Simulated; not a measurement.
# Al2O3: an axial (c/a) deformation path

An exercise on one series of results from a longer session: the logs are not shown, and one member is left open.

Program: an electronic-structure code. Level of theory: DFT r2SCAN, scalar-relativistic, plane waves, PAW. These are calculated values, not measurements.

1 further run of the same task is left out (set aside as unsound or not needed). Runs told in other sessions of the task aren't counted.

## The system as given

It takes space group R3m (No. 160, trigonal). The conventional cell has a = 3.003 Å, b = 3.003 Å, c = 17.340 Å, α = 90.00°, β = 90.00°, γ = 120.00°. Al (site symmetry 3m) is surrounded by 6 O at 1.96 to 1.98 Å. Al (site symmetry 3m) has 5 O at 1.73 to 1.96 Å in its first shell of neighbours. O (site symmetry 3m) is surrounded by 3 Al at 1.73 Å. Around O (site symmetry 3m) lie 4 Al at 1.93 to 1.98 Å. O (site symmetry 3m) has 4 Al at 1.96 Å in its first shell of neighbours.

Coordinates:

```
Al O
1.0
     1.50139    0.86683    5.78003
    -1.50139    0.86683    5.78003
     0.00000   -1.73366    5.78003
Al O
2 3
Direct
  0.80695 0.80695 0.80695
  0.30668 0.30668 0.30668
  0.97195 0.97195 0.97195
  0.41787 0.41787 0.41787
  0.19355 0.19355 0.19355
```

It goes back to an entry of the Materials Project, which need not be the stable form.

This cell was relaxed beforehand with the same method: volume 9.03 Å³/atom, gap on the mesh 5.07 eV.

The first run:

Input file input.yaml:

```yaml
crystal:
  lattice:
    - [1.5013901929, 0.866828032, 5.780028507]
    - [-1.5013901929, 0.866828032, 5.780028507]
    - [0.0, -1.7336560641, 5.780028507]
  atoms:
    - { symbol: Al, position: [0.8069506708, 0.8069506708, 0.8069506708] }
    - { symbol: Al, position: [0.3066814008, 0.3066814008, 0.3066814008] }
    - { symbol: O, position: [0.9719496606, 0.9719496606, 0.9719496606] }
    - { symbol: O, position: [0.4178672343, 0.4178672343, 0.4178672343] }
    - { symbol: O, position: [0.1935500134, 0.1935500134, 0.1935500134] }
basis:
  ecutwfc: 500
kpoints:
  mp_grid: { grid: [12, 12, 12] }
hamiltonian:
  xc: r2scan
scf:
  occupations: { method: gaussian, width: 0.05 }
output:
  forces: true
  stress: true
  eigenvalues: true
  write_density: true
  write_potential: true
  elf: true
  volumetric_format: npy
```

On the command line:

```
> dft run input.yaml --threads 1 --pin off --max-ram 2560MiB --backend cpu --events-out ev --progress --plain --runs-dir out
```

Among the steps run: The undisturbed cell; Point ρ = 0.850; At ρ = 1.200; ρ = 0.920; At ρ = 1.100; Point ρ = 0.960; ρ = 1.050; At ρ = 0.800; ρ = 1.300.

One table of the session follows, with a row left open; its other results are not shown here.

Collected from the runs (energy zero: the undisturbed cell):

```
    ρ  ΔE (meV/atom)  pressure (GPa)  gap on the mesh (eV)
0.800          321.9             5.3                  3.99
0.850          172.2             1.4                  4.37
0.920              ?               ?                     ?
0.960           11.3            -0.8                  4.90
1.000            0.0             0.0                  5.07
1.050           17.0             1.9                  5.22
1.100           66.2             4.7                  5.31
1.200          253.4            12.4                  4.78
1.300          547.3            22.4                  3.63
```

Estimate the missing values for ρ = 0.920.

Worked estimate for «ΔE (meV/atom)». A straight line through the neighbours (0.850, 172.2) and (0.960, 11.3) gives 172.2 + (11.3 − 172.2) × (0.920 − 0.850) / (0.960 − 0.850) = 69.8; a parabola fitted to 4 rows on both sides gives 44.1.

**Answer.** ΔE (meV/atom): 46.4; pressure (GPa): -0.8; gap on the mesh (eV): 4.71. In «ΔE (meV/atom)» the line misses by +23.4 and the parabola by -2.3.

Wall-clock times with 5 atoms in the input, where recorded: r2SCAN single point (9 runs), 21 to 44 s each; r2SCAN cell relaxation, 4.1 min. They ran on one thread of Intel Xeon at 2.7 GHz. Each time covers all that its run computed. The hosts were shared with other jobs. The program was a development build.
